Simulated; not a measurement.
# Calculated quadrupolar parameters for YF3

The cell is a computed structure from the Materials Project (it need not be an observed phase), atoms as given.

```cif
data_YF3
_symmetry_space_group_name_H-M 'Pnma'
_symmetry_Int_Tables_number 62
_cell_length_a 6.3882
_cell_length_b 6.8562
_cell_length_c 4.3554
_cell_angle_alpha 90.000
_cell_angle_beta 90.000
_cell_angle_gamma 90.000
loop_
_atom_site_label
_atom_site_type_symbol
_atom_site_symmetry_multiplicity
_atom_site_Wyckoff_symbol
_atom_site_fract_x
_atom_site_fract_y
_atom_site_fract_z
Y Y 4 c 0.6308 0.7500 0.9367
F5 F 8 d 0.1655 0.4371 0.3814
F9 F 4 c 0.5218 0.2500 0.5860
```

One atom of each set is listed.

Computed with an electronic-structure code: DFT, PBE, plane waves and PAW, scalar-relativistic, 420 eV cutoff, Γ-centred 3×3×5 k-points, Fermi–Dirac smearing 0.02 eV.

C_Q = eQV_zz/h, which is 24.18 MHz for Q = 1 b and V_zz = 10²¹ V/m²; η = (V_xx − V_yy)/V_zz.

| site | atoms | first shell | V_zz (10²¹ V/m²) | η | C_Q (MHz) |
| --- | --- | --- | --- | --- | --- |
| Y | 4 | 9 F at 2.29–2.48 Å | 6.56 | 0.45 | – |
| F5 | 8 | 3 Y at 2.29–2.30 Å | -5.25 | 0.49 | – |
| F9 | 4 | 3 Y at 2.30–2.48 Å | -5.62 | 0.39 | – |

At F5 and F9 V_zz stands upright on the plane through its three neighbours (within 3°) in each case.

Y, F have no stable isotope with a ground-state quadrupole moment in the table, so no C_Q is given.

Without spin–orbit coupling (the program notes it for Y) the gradients can shift by some per cent, and by up to a factor of two, as the program warns.

Timing: the run behind this (16 atoms in its input) took 8.7 s (wall time) on one thread of Intel Xeon 6975P-C (Granite Rapids). Launch command: `dft run input.yaml --threads 1 --pin off --max-ram 3072MiB --backend cpu --events-out ev --progress --plain --runs-dir out`. The host was shared, and the program was a development build.
